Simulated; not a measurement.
Al₅W: do energies and stresses tell the same story?

Level of theory: DFT PBE, scalar-relativistic, plane waves, PAW.

Cutoff 420 eV; k points 9×9×4 on the computed 12-atom cell (Γ-centred); Gaussian smearing, width 0.10 eV; no spin polarisation.

Relaxed cell: P6_322, a = 4.911 Å, b = 4.911 Å, c = 8.882 Å, α = 90.00°, β = 90.00°, γ = 120.00°, 12 atoms in the primitive cell. Whether it is the stable form of this composition wasn't checked.

Energies at zero smearing and pressures from the stress tensor, at volumes with shape and atoms relaxed:
```csv
V (Å³/atom),E − E(first) (meV/atom),P (GPa)
13.606,0.00,21.08
14.070,-51.25,14.51
14.534,-84.92,8.91
14.998,-103.58,4.12
15.462,-109.42,0.02
15.926,-104.31,-3.47
16.390,-89.83,-6.45
17.008,-58.34,-9.74
```

Q: Check P = −dE/dV between neighbouring volumes, and get the bulk modulus from the pressures alone.

A: With 1 eV/Å³ = 160.2 GPa:
| middle V (Å³/atom) | −ΔE/ΔV (GPa) | mean P (GPa) |
| --- | --- | --- |
| 13.838 | 17.702 | 17.797 |
| 14.302 | 11.630 | 11.710 |
| 14.766 | 6.446 | 6.513 |
| 15.230 | 2.017 | 2.070 |
| 15.694 | -1.768 | -1.723 |
| 16.158 | -4.999 | -4.959 |
| 16.699 | -8.157 | -8.093 |

The two differ by 0.10 GPa at most. The mean of two end pressures misses the average over a step by about ΔV² P″/12, up to 0.09 GPa here; with that taken off 0.01 GPa remains. Around V = 15.462 Å³/atom, the two neighbours give B = −V ΔP/ΔV = 15.462 × 7.59 / 0.928 = 126.4 GPa, against B0 = 125.6 GPa from the Birch–Murnaghan fit of the energies.

Spin–orbit coupling is left out, which can shift energies with elements as heavy as these.

Cost: 9 runs of about 11 core-minutes in all, on Intel Xeon 6975P-C (Granite Rapids) (shared hosts).